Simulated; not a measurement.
NaMgF3 (Pm-3m) from a database structure was relaxed with 4 functionals, cell and atoms free, the symmetry of the start kept (meshes: PBE 6×6×6, r2SCAN 6×6×6, PBEsol 6×6×6, LDA 6×6×6). No spin polarisation and no zero-point or thermal motion.

The LDA result:
```
Na Mg F
1.0
     3.83064    0.00000    0.00000
     0.00000    3.83064    0.00000
     0.00000    0.00000    3.83064
Na Mg F
1 1 3
Direct
  0.00000 0.00000 0.00000
  0.50000 0.50000 0.50000
  0.50000 0.50000 0.00000
  0.50000 0.00000 0.50000
  0.00000 0.50000 0.50000
```

The symmetry is Pm-3m (No. 221, cubic); conventional cell a = 3.831 Å, 11.24 Å³ an atom. Around Na lie 12 F at 2.71 Å; around Mg lie 6 F at 1.92 Å; around F lie 2 Mg at 1.92 Å and 4 Na at 2.71 Å.

Problem. Order the functionals by the relaxed volume, smallest first.
A. r2SCAN
B. PBE
C. LDA
D. PBEsol

Solution. C (11.24 Å³/atom), A (11.74 Å³/atom), D (11.93 Å³/atom), B (12.37 Å³/atom).

Problem. What lattice does r2SCAN give?

Solution. a = 3.887 Å; the volume differs by +4.5 % from LDA's. Na has 12 F at 2.75 Å; Mg has 6 F at 1.94 Å; F has 2 Mg at 1.94 Å and 4 Na at 2.75 Å.

Problem. How does the cell change with PBE?

Solution. a = 3.955 Å; the volume differs by +10.0 % from LDA's. Na has 12 F at 2.80 Å; Mg has 6 F at 1.98 Å; F has 2 Mg at 1.98 Å and 4 Na at 2.80 Å.

Problem. Held at the r2SCAN cell, what mean stress do LDA and PBE find, and does its sign point to their own minimum?

Solution. Yes. LDA -3.42 GPa, and its relaxed volume is -4.3 % from r2SCAN's; PBE +4.04 GPa, and its relaxed volume is +5.3 % from r2SCAN's. Compression counts positive, so a positive stress asks for a larger cell.

Wall times with 5 atoms in the input: LDA single point, 1.4 s; PBE band structure, 1.9 s; PBE relaxation, 3.3 s; LDA relaxation, 5.5 s; PBEsol relaxation, 5.7 s; r2SCAN relaxation, 8.9 s. They ran on 2 threads of AMD EPYC 7R13 (Zen 3). Launch command: `dft run input.yaml --threads 2 --pin off --max-ram 29491MiB --backend cpu --events-out ev --progress --plain --runs-dir out`. The times give a sense of scale, and aren't a controlled comparison. The hosts were shared, so the times are rough. The program was a development build.
